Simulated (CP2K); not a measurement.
Runs of CP2K 2026.2 on NbC (Niobocarbide). The structure is cubic, space group Fm-3m (No. 225). The conventional cell has a = 4.469 Å, b = 4.469 Å, c = 4.469 Å, α = 90.00°, β = 90.00°, γ = 90.00°. Nb (site symmetry m-3m) has 6 C at 2.23 Å as nearest neighbours. C (site symmetry m-3m) is surrounded by 6 Nb at 2.23 Å. 

| task | level | potentials or basis | cell | smearing | EPS_DEFAULT | NGRIDS | points a segment of the path (NPOINTS) | bands added on the path | CUTOFF of the grids | gap on the mesh (eV) | pressure (GPa) |
| --- | --- | --- | --- | --- | --- | --- | --- | --- | --- | --- | --- |
| band structure | PBEsol | POTENTIAL_UZH Nb GTH-PBE-q13, C GTH-PBE-q4; TZVP-MOLOPT-PBE-GTH basis | as given | fermi-dirac 0.01 eV | 1.0E-9 | 5 | 6 | 2 | 450 Ry | none | -0.4 |
| single point | PBE | POTENTIAL_UZH Nb GTH-PBE-q13, C GTH-PBE-q4; TZVP-MOLOPT-PBE-GTH basis | atoms moved at random, drawn with an rms of 0.05 Å | fermi-dirac 0.05 eV | 1.0E-10 | 4 | - | - | 450 Ry | none | 6.5 |
| band structure | r2SCAN | POTENTIAL_UZH Nb GTH-SCAN-q13, C GTH-SCAN-q4; TZVP-MOLOPT-SCAN-GTH basis | as given | fermi-dirac 0.05 eV | 1.0E-9 | 4 | 8 | 6 | 675 Ry | none | 5.2 |
| band structure | PBE | POTENTIAL_UZH Nb GTH-PBE-q13, C GTH-PBE-q4; TZVP-MOLOPT-PBE-GTH basis | as given | fermi-dirac 0.0259 eV | 1.0E-10 | 5 | 6 | 6 | 450 Ry | none | 5.8 |
| band structure | LDA | GTH_POTENTIALS Nb GTH-PADE-q13, C GTH-PADE-q4; TZVP-MOLOPT-PBE-GTH basis | as given | fermi-dirac 0.01 eV | 1.0E-9 | 5 | 8 | 6 | 450 Ry | none | (a) |
| band structure | PBE | POTENTIAL_UZH Nb GTH-PBE-q13, C GTH-PBE-q4; TZVP-MOLOPT-PBE-GTH basis | as given | fermi-dirac 0.05 eV | 1.0E-9 | 5 | 6 | 4 | 450 Ry | none | 5.8 |
| band structure | TB-mBJ | POTENTIAL_UZH Nb GTH-PBE-q13, C GTH-PBE-q4; TZVP-MOLOPT-PBE-GTH basis | as given | fermi-dirac 0.05 eV | 1.0E-10 | 4 | 10 | 2 | 675 Ry | none | - |
| single point | PBE | POTENTIAL_UZH Nb GTH-PBE-q13, C GTH-PBE-q4; TZVP-MOLOPT-PBE-GTH basis | as given | fermi-dirac 0.05 eV | 1.0E-10 | 4 | - | - | 450 Ry | none | 5.8 |

Alike in all rows: no spin polarisation; k mesh 10 × 10 × 10.

Estimate the missing entries.

(a) -7.2.

Caveats: the basis of atomic orbitals isn't converged, which shifts pressures, moduli and gaps; the potentials were made for another functional, which shifts forces and pressure (some runs); this is a model potential without an energy functional, so only levels have meaning (some runs).

A k mesh can miss the band edges, and the runs leave out spin-orbit coupling on Nb.

A gap of «none» marks a metal or a gap under the smearing width.

Wall time of the runs with 2 atoms in the input: LDA band structure, 1.9 min on 2 threads; PBEsol band structure, 1.9 min on 2 threads; PBE band structure (2 runs), 1.9 to 2.4 min each on 2 threads; PBE single point (2 runs), 1.9 to 2.7 min each on one thread; r2SCAN band structure, 3.5 min on 2 threads; TB-mBJ band structure, 18 min on 2 threads. They ran on Arm Neoverse N1 or Arm Neoverse V1. Launch command of the longest: `OMP_NUM_THREADS=2 cp2k.psmp -i nbc_bands.inp -o nbc_bands.out`. The times give a sense of scale, and aren't a controlled comparison. The hosts were shared with other jobs, which can slow a run.
